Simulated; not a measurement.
Formation energy of NaFeAs

Computed with an electronic-structure code (plane waves, PAW, 420 eV cutoff): PBE, scalar-relativistic, collinear spin, Γ-centred 8×8×4 mesh, 0.05 eV Gaussian smearing; PAW files: the program's generated set soft_2.

The chain of runs began from a structure of the Materials Project database, expanded in volume; all values here are this work's own. Such entries can be computed or ordered models and not known phases.

Symmetry: P4/nmm, No. 129, tetragonal system. The conventional cell has a = 3.950 Å, b = 3.950 Å, c = 6.993 Å, α = 90.00°, β = 90.00°, γ = 90.00°. Around As (site symmetry 4mm) lie 4 Fe at 2.39 Å. Fe (site symmetry -4m2) has 4 As at 2.39 Å as nearest neighbours. Around Na (site symmetry 4mm) lie 5 As at 3.00 to 3.21 Å and 4 Fe at 3.14 Å. (Shells end 15 % past the nearest neighbour.)

The elements were computed in their standard states with the same datasets, cutoff and functional. The compound's run is antiferromagnetic, with site spin moments Fe 1.77, -1.77 μB. Total energies depend on the potentials used, so only differences within one code and one set of settings carry meaning.

Energy of the relaxed cell (6 atoms, smearing extrapolated to zero): -21647.845 eV. Elements, in eV/atom: As -4856.136, Fe -4480.485, Na -1486.415.

**Question.** What is the formation energy?

**Answer.** [-21647.845 − (2 × -4856.136 + 2 × -4480.485 + 2 × -1486.415)] / 6 = -0.30 eV/atom, or -28 kJ per mole of atoms.

The value is for 0 K, without zero-point energy. A negative value shows stability against the elements alone, not against other compounds or structures.

The run wasn't fully tested for a lower electronic state. Site moments are of spin, integrated over atomic spheres.

Time and hardware: the run behind this (6 atoms in its input, 2 SCF iterations) took 1.7 min of wall time on 4 threads of Arm Neoverse V2, with a peak memory of 1.3 GiB. The command was `dft run input.yaml --threads 4 --pin off --max-ram 7168MiB --backend cpu --events-out ev --progress --plain --runs-dir out`. The host was shared, so the time is rough. The program was a development build.
